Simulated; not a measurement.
# GaN (P6_3mc): a series of runs

One crystal, GaN, is run at these levels: rPW86-PBE; tasks: single point, equation of state.

All numbers are computed with an electronic-structure code; they aren't measurements. Logs are shortened: lines on timing, memory, paths and dates and some standing lists are left out, and cuts for length are marked.

### Step 1. The structure

Symmetry: P6_3mc, No. 186, hexagonal system. The conventional cell has a = 3.180 Å, b = 3.180 Å, c = 5.166 Å, α = 90.00°, β = 90.00°, γ = 120.00°. Ga (site symmetry 3m) is surrounded by 4 N at 1.94 to 1.95 Å. Around N (site symmetry 3m) lie 4 Ga at 1.94 to 1.95 Å.

### Step 2. Single point, rPW86-PBE, 10.63 Å³/atom (volume scaled by 0.94)

input.yaml reads:

```yaml
crystal:
  lattice:
    - [3.1150838257, 0.0, 0.0]
    - [-1.5575419129, 2.697741728, 0.0]
    - [0.0, 0.0, 5.0605418376]
  atoms:
    - { symbol: Ga, position: [0.6666666667, 0.3333333333, 0.5] }
    - { symbol: Ga, position: [0.3333333333, 0.6666666667, 0.0] }
    - { symbol: "N", position: [0.6666666667, 0.3333333333, 0.875] }
    - { symbol: "N", position: [0.3333333333, 0.6666666667, 0.375] }
hamiltonian:
  xc: { exchange: rpw86, correlation: pbe }
  pseudopotentials: { kind: paw }
kpoints:
  mp_grid: { grid: [10, 10, 5] }
scf:
  occupations: { method: fermi_dirac, width: 0.05 }
output:
  forces: true
  stress: true
  eigenvalues: true
  write_density: true
  write_potential: true
  elf: true
  volumetric_format: npy
```

Potentials or basis: built-in PAW.

The run is started by

```bash
$ dft run input.yaml --threads 2 --pin off --max-ram 5120MiB --backend cpu --events-out ev --progress --plain --runs-dir out
```

Log:

```text
Warning: RAYON_NUM_THREADS=2 ignored (pool sized by the plan → 2); use --threads N
Engine: dft, aarch64-unknown-linux-gnu
Pseudopotentials: kind: paw
Pseudopotential: Ga, paw, valence charge 13, recommended cutoff 420 eV (normal), Ga.paw
Pseudopotential: N, paw, valence charge 5, recommended cutoff 420 eV (normal), N.paw
Functional definition: unnamed
  exchange = rpw86_x
  correlation = pbe_c
Crystal: 4 atoms, lattice volume = 42.527 Å³
Basis set: ecut = 420 eV, 833 PW (Γ), exchange–correlation on 48×48×72 points (8 copies of the dense FFT grid, shifted against one another)
Bands: 22, of which v1, the nominal top of the filled ones, is band 18 counted from 1 (17 counted from 0)
Symmetry: 12 space group operations
Space group: P63mc (ITA 186), of the structure as read, at distance tolerance 3.5e-5 Å
k-points: 42 of 500 (time reversal used)
Non-local potential: Ga, projectors of the file, l = 0: 2, l = 1: 2, l = 2: 3, l = 3: 1
Non-local potential: N, projectors of the file, l = 0: 2, l = 1: 2, l = 2: 1
PAW form: soft (Blöchl's): semilocal exchange-correlation on the pseudo side does not see the compensation charge
PAW frozen core: Ga, regenerated for the run's functional, and the local potential with it (the file was generated under x = pbe(κ = 0.804, μ = 0.2195149727645171), c = pbe(β = 0.06672455060314922))
PAW frozen core: N, regenerated for the run's functional, and the local potential with it (the file was generated under x = pbe(κ = 0.804, μ = 0.2195149727645171), c = pbe(β = 0.06672455060314922))
PAW one-centre angular grid: Ga, 590 points (default); XC on 64 Gauss nodes
PAW one-centre angular grid: N, 110 points (default); XC on 64 Gauss nodes
Initial density: superposition of atomic densities (neutral atoms: chi_scale 0, normalization atom), corrected by the library's trained network
Initial wavefunctions: pseudopotential atomic-orbital guess
Functional: x = rpw86, c = pbe(β = 0.06672455060314922)
SCF iter   1: F=—  HF=-8405.279901 eV  |F-HF|=—  |Δ(HF+E_count)|=         —  Δρ=1.74e-2  dr2=1.03e-1  ethr=1.77e-3  ⟨swp⟩=5.1  Hψ=3741  notcnv=0
preconditioner: auto → Resta (q_TF=auto, 2.654 Å⁻¹)  ε∞=5.0  [insulator: Δε(μ)=2.503 eV  Ē_g=17.028 eV  σ=0.050 eV  W_gap=1.00  n_scr=22 (ndim 8)  ℏωp=34.2 eV  f_vac=0.004  D(μ)=0.00/eV (n_scr^D=0)  ε∞_Penn≈5.0]
SCF iter   2: F=—  HF=-8405.243194 eV  |F-HF|=—  |Δ(HF+E_count)|=   3.67e-2  Δρ=2.44e-3  dr2=3.00e-3  ethr=2.87e-4  ⟨swp⟩=2.1  Hψ=1993  notcnv=0
SCF iter   3: F=—  HF=-8405.241904 eV  |F-HF|=—  |Δ(HF+E_count)|=   1.29e-3  Δρ=1.58e-3  dr2=9.02e-4  ethr=8.35e-6  ⟨swp⟩=2.0  Hψ=1406  notcnv=0
SCF iter   4: F=—  HF=-8405.241742 eV  |F-HF|=—  |Δ(HF+E_count)|=   1.62e-4  Δρ=8.40e-4  dr2=3.53e-4  ethr=2.51e-6  ⟨swp⟩=2.0  Hψ=1346  notcnv=0
SCF iter   5: F=—  HF=-8405.241651 eV  |F-HF|=—  |Δ(HF+E_count)|=   9.08e-5  Δρ=1.72e-4  dr2=1.63e-5  ethr=9.80e-7  ⟨swp⟩=2.5  Hψ=1573  notcnv=0
SCF iter   6: F=—  HF=-8405.241482 eV  |F-HF|=—  |Δ(HF+E_count)|=   1.69e-4  Δρ=3.96e-5  dr2=4.67e-7  ethr=4.51e-8  ⟨swp⟩=2.0  Hψ=1663  notcnv=0
SCF iter   7: F=-8405.241483 eV  HF=-8405.241483 eV  |F-HF|=7.83e-9  |Δ(HF+E_count)|=   2.46e-7  Δρ=5.56e-6  dr2=9.27e-9  ethr=2.78e-10  ⟨swp⟩=9.0  Hψ=6615  notcnv=0
SCF 1 converged in 7 iterations: F = -8405.241483 eV  dr2 = 9.27e-9
SCF converged after 7 iterations
Free energy (F): -8405.241483 eV
Harris-Foulkes:  -8405.241483 eV  (|F-HF|=7.83e-9)
Internal energy: -8405.241483 eV  (E = F + TS)
E sigma→0 (E₀):  -8405.241483 eV
Fermi energy:    12.174947 eV
--- Per-component energies (eV) ---
  E_band       = 29.323304
  E_kinetic    = 503.384555
  E_local      = -3784.368887  (includes V_loc(G=0)·N_el)
  E_nonlocal   = 943.040202
  E_hartree    = 1757.856454
  E_xc         = -263.185775
  E_vxc        = -272.090466  (∫ρ·V_xc dr)
  E_paw        = -4309.868076  (= ΣΔE_a)
  E_vpaw       = -876.353803  (= ΣTr[D̂ρ^β])
  E_aug_tail   = -0.000112  (compensation charges beyond the density's cutoff)
  E_ewald      = -3250.175457
  E_core_change = -1.924387  (= ΣΔE_core)
  E_smearing   = -0.000000  (= −TS)
  E_closure    = -0.000000  (closes the sum)
  Σ components = -8405.241483   (vs F -8405.241483, Δ=0.00e0)
--- Forces (eV/Å), atoms counted from 1 ---
  atom   1  Ga     0.00000000     0.00000000    -0.14862618
  atom   2  Ga    -0.00000000    -0.00000000    -0.14862618
  atom   3  N      0.00000000     0.00000000     0.14858548
  atom   4  N     -0.00000000    -0.00000000     0.14858548
  max |Σ_I F_I| component: 8.14e-5 eV/Å
--- Stress (GPa, compression-positive) ---
       27.242519       0.000000       0.000000
        0.000000      27.242519       0.000000
        0.000000      -0.000000      30.450867
  P = ⅓ Tr σ = 28.3120 GPa (283.120 kbar)
--- Band table (eV; the first three rows and the last of 42) ---
  k-point 0: bands = ["-5.6384", "-4.5362", "-2.6694", "-2.6446", "-2.6446", "-2.5670", "-2.5670", "-2.3371", "-2.3371", "-2.2172", "-2.2172", "-0.9379", "3.4268", "9.8012", "9.8012", "10.8709", "10.9366", "10.9366", "13.3447", "15.6484", "20.5973", "21.2415"]
  k-point 1: bands = ["-5.5090", "-4.5984", "-2.6418", "-2.6418", "-2.6396", "-2.5787", "-2.5787", "-2.3214", "-2.3214", "-2.2247", "-2.2247", "-1.3900", "4.2374", "9.8348", "9.9049", "9.9049", "10.8236", "10.8236", "14.1744", "15.7231", "20.3243", "21.2916"]
  k-point 2: bands = ["-5.1779", "-4.8167", "-2.6294", "-2.6294", "-2.6050", "-2.6050", "-2.4942", "-2.2850", "-2.2850", "-2.2483", "-2.2483", "-2.0874", "5.9882", "7.9791", "10.1809", "10.1809", "10.5319", "10.5319", "15.2910", "15.7782", "19.8753", "20.1295"]
  k-point 41: bands = ["-4.3556", "-4.3328", "-2.5374", "-2.5117", "-2.4942", "-2.4301", "-2.3270", "-2.3255", "-2.2797", "-2.2681", "-0.6047", "-0.4675", "4.4440", "4.5918", "6.2464", "7.0375", "8.9958", "9.3048", "17.5694", "17.7089", "18.6628", "19.1261"]
```

rho_z.tsv:

```text
# z_ang	rho[e/angstrom^3]
# format = dft-planar-average/11
# lattice	3.115083826	0.000000000	0.000000000
# lattice	-1.557541913	2.697741728	0.000000000
# lattice	0.000000000	0.000000000	5.060541838
# sites	4
# site	31	1.557541913	0.899247243	2.530270919
# site	31	-0.000000000	1.798494485	0.000000000
# site	7	1.557541913	0.899247243	4.427974108
# site	7	-0.000000000	1.798494485	1.897703189
0.000000	2.291544e0
0.140571	1.861100e0
0.281141	1.120132e0
0.421712	5.775794e-1
0.562282	3.208438e-1
0.702853	2.212383e-1
[... 28 lines left out ...]
4.779401	1.495092e0
4.919971	2.052875e0
```

Run time: 2.7 s. Hardware: 2 threads of Arm Neoverse V1, shared host; peak memory 0.35 GiB.

What came out:

```
Free energy            : -8405.2415 eV
Pressure               : 28.3 GPa
Largest force          : 0.149 eV/Å
Band gap on the k mesh : 2.41 eV, direct
```

Caveat: odd divisions of the mesh miss points on the zone boundary, where band edges often lie, so the gap on the mesh can be too wide; the pressure holds a Pulay correction of +0.6 GPa for the finite cutoff; the PAW data sets come from PBE, with cores solved anew for the run's functional, which leaves a small shift of forces and pressure.

### Step 3. Single point, rPW86-PBE, 10.86 Å³/atom (volume scaled by 0.96)

input.yaml, as its differences from that of step 2:

```diff
@@ -2,5 +2,5 @@
   lattice:
-    - [3.1150838257, 0.0, 0.0]
-    - [-1.5575419129, 2.697741728, 0.0]
-    - [0.0, 0.0, 5.0605418376]
+    - [3.1370217585, 0.0, 0.0]
+    - [-1.5685108793, 2.7167405351, 0.0]
+    - [0.0, 0.0, 5.0961806304]
   atoms:
@@ -21,5 +21 @@
   eigenvalues: true
-  write_density: true
-  write_potential: true
-  elf: true
-  volumetric_format: npy
```

Potentials or basis: built-in PAW.

The run is started by

```bash
$ dft run input.yaml --threads 2 --pin off --max-ram 5120MiB --backend cpu --events-out ev --progress --plain --runs-dir out
```

Wall time 2.1 s (2 threads of Arm Neoverse V1, shared host); peak memory 0.34 GiB.

The run converged. Its results:

```yaml
Free_energy: -8405.3854 eV
Pressure: 22.7 GPa
Largest_force: 0.142 eV/Å
Band_gap_on_the_k_mesh: 2.26 eV, direct
```

Caveat: odd divisions of the mesh miss points on the zone boundary, where band edges often lie, so the gap on the mesh can be too wide; the pressure holds a Pulay correction of +0.6 GPa for the finite cutoff; the PAW data sets come from PBE, with cores solved anew for the run's functional, which leaves a small shift of forces and pressure.

### Step 4. Single point, rPW86-PBE, 11.08 Å³/atom (volume scaled by 0.98)

input.yaml, as its differences from that of step 3:

```diff
@@ -2,5 +2,5 @@
   lattice:
-    - [3.1370217585, 0.0, 0.0]
-    - [-1.5685108793, 2.7167405351, 0.0]
-    - [0.0, 0.0, 5.0961806304]
+    - [3.158657075, 0.0, 0.0]
+    - [-1.5793285375, 2.7354772688, 0.0]
+    - [0.0, 0.0, 5.1313278144]
   atoms:
@@ -21 +21,5 @@
   eigenvalues: true
+  write_density: true
+  write_potential: true
+  elf: true
+  volumetric_format: npy
```

The run is started by

```bash
$ dft run input.yaml --threads 2 --pin off --max-ram 5120MiB --backend cpu --events-out ev --progress --plain --runs-dir out
```

Run time: 2.8 s. Hardware: 2 threads of Arm Neoverse V1, shared host; peak memory 0.35 GiB.

It converged, with:

```
Free energy            : -8405.4992 eV
Pressure               : 17.7 GPa
Largest force          : 0.136 eV/Å
Band gap on the k mesh : 2.11 eV, direct
```

Caveat: odd divisions of the mesh miss points on the zone boundary, where band edges often lie, so the gap on the mesh can be too wide; the pressure holds a Pulay correction of +0.6 GPa for the finite cutoff; the PAW data sets come from PBE, with cores solved anew for the run's functional, which leaves a small shift of forces and pressure.

### Step 5. Single point, rPW86-PBE, 11.31 Å³/atom

input.yaml, as its differences from that of step 4:

```diff
@@ -2,5 +2,5 @@
   lattice:
-    - [3.158657075, 0.0, 0.0]
-    - [-1.5793285375, 2.7354772688, 0.0]
-    - [0.0, 0.0, 5.1313278144]
+    - [3.18, 0.0, 0.0]
+    - [-1.59, 2.753960784, 0.0]
+    - [0.0, 0.0, 5.166]
   atoms:
@@ -21,5 +21 @@
   eigenvalues: true
-  write_density: true
-  write_potential: true
-  elf: true
-  volumetric_format: npy
```

The run is started by

```bash
$ dft run input.yaml --threads 2 --pin off --max-ram 5120MiB --backend cpu --events-out ev --progress --plain --runs-dir out
```

Run time: 2.1 s. Hardware: 2 threads of Arm Neoverse V1, shared host; peak memory 0.34 GiB.

Results (log left out):

```yaml
Free_energy: -8405.5863 eV
Pressure: 13.2 GPa
Largest_force: 0.130 eV/Å
Band_gap_on_the_k_mesh: 1.97 eV, direct
```

Caveat: odd divisions of the mesh miss points on the zone boundary, where band edges often lie, so the gap on the mesh can be too wide; the pressure holds a Pulay correction of +0.6 GPa for the finite cutoff; the PAW data sets come from PBE, with cores solved anew for the run's functional, which leaves a small shift of forces and pressure.

### Step 6. Single point, rPW86-PBE, 11.54 Å³/atom (volume scaled by 1.02)

input.yaml, as its differences from that of step 5:

```diff
@@ -2,5 +2,5 @@
   lattice:
-    - [3.18, 0.0, 0.0]
-    - [-1.59, 2.753960784, 0.0]
-    - [0.0, 0.0, 5.166]
+    - [3.2010602164, 0.0, 0.0]
+    - [-1.6005301082, 2.7721994664, 0.0]
+    - [0.0, 0.0, 5.2002129176]
   atoms:
```

Potentials or basis: built-in PAW.

The run is started by

```bash
$ dft run input.yaml --threads 2 --pin off --max-ram 5120MiB --backend cpu --events-out ev --progress --plain --runs-dir out
```

Run time: 2.2 s. Hardware: 2 threads of Arm Neoverse V1, shared host; peak memory 0.34 GiB.

It converged, with:

```
Free energy            : -8405.6488 eV
Pressure               : 9.1 GPa
Largest force          : 0.124 eV/Å
Band gap on the k mesh : 1.83 eV, direct
```

Caveat: odd divisions of the mesh miss points on the zone boundary, where band edges often lie, so the gap on the mesh can be too wide; the pressure holds a Pulay correction of +0.5 GPa for the finite cutoff; the PAW data sets come from PBE, with cores solved anew for the run's functional, which leaves a small shift of forces and pressure.

### Step 7. Single point, rPW86-PBE, 11.76 Å³/atom (volume scaled by 1.04)

input.yaml, as its differences from that of step 6:

```diff
@@ -2,5 +2,5 @@
   lattice:
-    - [3.2010602164, 0.0, 0.0]
-    - [-1.6005301082, 2.7721994664, 0.0]
-    - [0.0, 0.0, 5.2002129176]
+    - [3.2218469041, 0.0, 0.0]
+    - [-1.6109234521, 2.7902012661, 0.0]
+    - [0.0, 0.0, 5.2339814801]
   atoms:
```

The run is started by

```bash
$ dft run input.yaml --threads 2 --pin off --max-ram 5120MiB --backend cpu --events-out ev --progress --plain --runs-dir out
```

Wall time 2.2 s (2 threads of Arm Neoverse V1, shared host); peak memory 0.34 GiB.

Results (log left out):

| Quantity | Value |
| --- | --- |
| Free energy | -8405.6894 eV |
| Pressure | 5.4 GPa |
| Largest force | 0.119 eV/Å |
| Band gap on the k mesh | 1.70 eV, direct |

Caveat: odd divisions of the mesh miss points on the zone boundary, where band edges often lie, so the gap on the mesh can be too wide; the pressure holds a Pulay correction of +0.5 GPa for the finite cutoff; the PAW data sets come from PBE, with cores solved anew for the run's functional, which leaves a small shift of forces and pressure.

### Step 8. Single point, rPW86-PBE, 11.99 Å³/atom (volume scaled by 1.06)

input.yaml, as its differences from that of step 7:

```diff
@@ -2,5 +2,5 @@
   lattice:
-    - [3.2218469041, 0.0, 0.0]
-    - [-1.6109234521, 2.7902012661, 0.0]
-    - [0.0, 0.0, 5.2339814801]
+    - [3.2423687753, 0.0, 0.0]
+    - [-1.6211843877, 2.8079737278, 0.0]
+    - [0.0, 0.0, 5.2673198406]
   atoms:
```

The run is started by

```bash
$ dft run input.yaml --threads 2 --pin off --max-ram 5120MiB --backend cpu --events-out ev --progress --plain --runs-dir out
```

Wall time 2.2 s (2 threads of Arm Neoverse V1, shared host); peak memory 0.34 GiB.

It converged, with:

```yaml
Free_energy: -8405.7102 eV
Pressure: 2.0 GPa
Largest_force: 0.114 eV/Å
Band_gap_on_the_k_mesh: 1.56 eV, direct
```

Caveat: odd divisions of the mesh miss points on the zone boundary, where band edges often lie, so the gap on the mesh can be too wide; the pressure holds a Pulay correction of +0.5 GPa for the finite cutoff; the PAW data sets come from PBE, with cores solved anew for the run's functional, which leaves a small shift of forces and pressure.

### Step 9. Equation of state, rPW86-PBE

Potentials or basis: built-in PAW.

This step only gathers the single runs of the series.

Results:

* Equilibrium volume: 12.14 Å³/atom (rough: see the caveat)
* Bulk modulus at fixed shape and positions: 159 GPa (rough)

Energy against volume, from the lowest point:
| volume (Å³/atom) | energy (meV/atom) |
| --- | --- |
| 10.632 | 117.17 |
| 10.858 | 81.20 |
| 11.084 | 52.73 |
| 11.310 | 30.97 |
| 11.537 | 15.34 |
| 11.763 | 5.20 |
| 11.989 | 0.00 |

Caveat: the potentials were made for another functional, which shifts forces and pressure; the minimum lies near or beyond the end of the volumes run; the cell was scaled at fixed shape and fractional positions, which overstates the stiffness of a crystal with free parameters, most of all of layers and chains.
